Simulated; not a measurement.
The computed numbers are results of r²SCAN, scalar-relativistic (collinear spin) in a plane-wave PAW code at 500 eV, 10×10×10 k-mesh, Gaussian smearing of 0.05 eV. The datasets are the program's generated set soft_2.

The calculation on KX2S2, where X is one element, gave:

- Space group: I4/mmm (No. 139)
- Conventional cell: a = 3.706 Å, b = 3.706 Å, c = 13.147 Å, α = 90.00°, β = 90.00°, γ = 90.00°
- Volume: 18.05 Å³/atom
- Band gap: zero (metallic)
- Density of states at the Fermi level: 0.66 states/(eV·atom)
- Magnetic state: ferromagnetic (the only order tried)
- Site spin moments: X 1.09; S 0.23 μB
- Spin moment of the cell: 2.79 μB
- Bader charges: K 0.81; X 0.53; S -0.94 e
- Formation energy from the elements (0 K, uncorrected): -0.74 eV/atom
- Bulk modulus (Birch–Murnaghan): 48 GPa

Sites: K on 2a, X on 4d, S on 4e.

Problem. Which element is X?
A. Co
B. Cu
C. Zn
D. Ni

Solution. D. X is Ni, so the compound is KNi2S2.

The chain of runs began from a cell as deposited in COD, expanded in volume.

The run wasn't fully tested for a lower electronic state. Site moments are of spin, integrated over atomic spheres. Only parallel moments were tried, so the real magnetic order may be another.

Time and hardware: 6 of the runs behind this (inputs of 5 atoms) took 1.7 to 3 min of wall time each (median 2.3 min), on 4 threads of Arm Neoverse V2. Launch command: `dft run input.yaml --threads 4 --pin off --max-ram 7168MiB --backend cpu --events-out ev --progress --plain --runs-dir out`. The hosts were shared, so the times are rough. The program was a development build.
